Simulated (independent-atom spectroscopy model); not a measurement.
Microprobe k-ratios of InS

Material: InS, density 5.237 g/cm³ (from a cell in the Crystallography Open Database). Simulated microprobe data: single-scattering Monte Carlo (8000 tracks, Dirac elastic cross sections, Joy-Luo stopping), k-ratios against notional pure-element standards, absorption on the way out, no fluorescence or Coster-Kronig feeding. H to Be give no line.

Beam 20 keV at normal incidence, take-off angle 52.5°.

```
 line  mass share (%)  k-ratio  k / mass fraction  escaping fraction  mean depth (nm)
In Lα            78.2    0.716               0.92               0.83              510
 S Kα            21.8    0.208               0.95               0.74              540
```

Run: 0.87 s of CPU time on 1 thread of Intel(R) Xeon(R) Processor @ 2.60GHz (shared host), peak memory 0.87 GiB. The time includes the standards where they had not yet been cached.
